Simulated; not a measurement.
Crystal: TePd.

```
Te Pd
1.0
     4.15210    0.00000    0.00000
    -2.07605    3.59582    0.00000
     0.00000    0.00000    5.67190
Te Pd
2 2
Direct
  0.66667 0.33333 0.75000
  0.33333 0.66667 0.25000
  0.00000 0.00000 0.50000
  0.00000 0.00000 0.00000
```

Base run:

- Program: an electronic-structure code
- Functional: PBEsol
- Potentials or basis: all-electron LAPW, scalar-relativistic
- Cutoff: 237 eV (chosen from the basis error)
- Basis error allowed: 0.002 eV/atom
- k mesh: 7 × 7 × 5
- Occupations: fermi-dirac, width 0.05 eV
- Spin: no spin polarisation

Its results: pressure -0.7 GPa.

Problem. The run is repeated on the same cell with these changes: functional from PBEsol to r2SCAN. What comes out?

Solution. Pressure 3.0 GPa.

Of two timed runs behind this (inputs of 4 atoms), the shorter needed 28 s of wall time and the longer 31 s, on 2 threads of Arm Neoverse V1. The hosts were shared with other jobs. The program was a development build.
